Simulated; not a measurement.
# TaNO: what a change does to the field gradients

Base: a COD entry whose atoms were relaxed with PBE, the cell held.

```xyz
12
Lattice="6.4931 -1.9454 0.0000 6.4931 1.9454 0.0000 -2.0126 0.0000 6.4172" Properties=species:S:1:pos:R:3 pbc="T T T"
Ta    7.4102    0.0000    1.3322
Ta    3.5634    0.0000    5.0850
Ta    3.6375    0.0000    1.2499
Ta    7.3361    0.0000    5.1673
N     9.5647    0.0000    0.9511
N     1.4089    0.0000    5.4661
N     5.5096    0.0000    0.8775
N     5.4640    0.0000    5.5397
O     1.3131    0.0000    1.3543
O     9.6605    0.0000    5.0629
O     3.6790    0.0000    3.1654
O     7.2946    0.0000    3.2518
```

Sites (sets of like atoms) are named by element and the number of their first atom in this list.

Level of theory: DFT, PBE, plane waves and PAW, scalar-relativistic, 420 eV cutoff, Γ-centred 8×8×5 k-points, Fermi–Dirac smearing 0.02 eV.

(1) Variant: z stretched by 1 %, ions relaxed. What happens to the gradients (10²¹ V/m²)?

Results:

(1) 

```tsv
site	atoms	V_zz base	η base	V_zz variant	η variant
Ta1	1, 2	-5.77	0.34	7.18	0.77
Ta3	3, 4	13.72	0.16	13.07	0.07
N5	5, 6	-0.54	0.34	-0.54	0.48
N7	7, 8	-1.91	0.80	-1.96	0.69
O9	9, 10	-2.76	0.84	-2.62	0.90
O11	11, 12	1.24	0.57	1.54	0.46
```

The largest change of V_zz along a kept axis is on Ta3, from 13.72 to 13.07. The whole tensor moves most on Ta1, by 4.01 along its most changed direction. In per cent, |V_zz| changes by -5 on Ta, +1 to +2 on N, -5 to +24 on O (all sites that start above 0.5, bar those whose gradient vanishes or changes sign or whose main axis turns by over 40°). On Ta1 the largest principal value lies along another axis in the second run, so the two V_zz can't be compared directly.

Without spin–orbit coupling the gradients at and beside Ta can be off by some per cent, at some sites by more. With these PAW files V_zz is typically within 2 to 3 % of all-electron values, but misses above 10 % occur on Ta.
For the base: At this cell the principal stresses reach 5 GPa in size with PBE, which can matter for small gradients.

Run times: of two timed runs behind this (inputs of 12 atoms), the shorter took 31 s of wall time and the longer 42 s, on 4 threads of Intel Xeon 6975P-C (Granite Rapids). Launch command: `dft run input.yaml --threads 4 --pin off --max-ram 8192MiB --backend cpu --events-out ev --progress --plain --runs-dir out`. The hosts were shared, and the program was a development build.
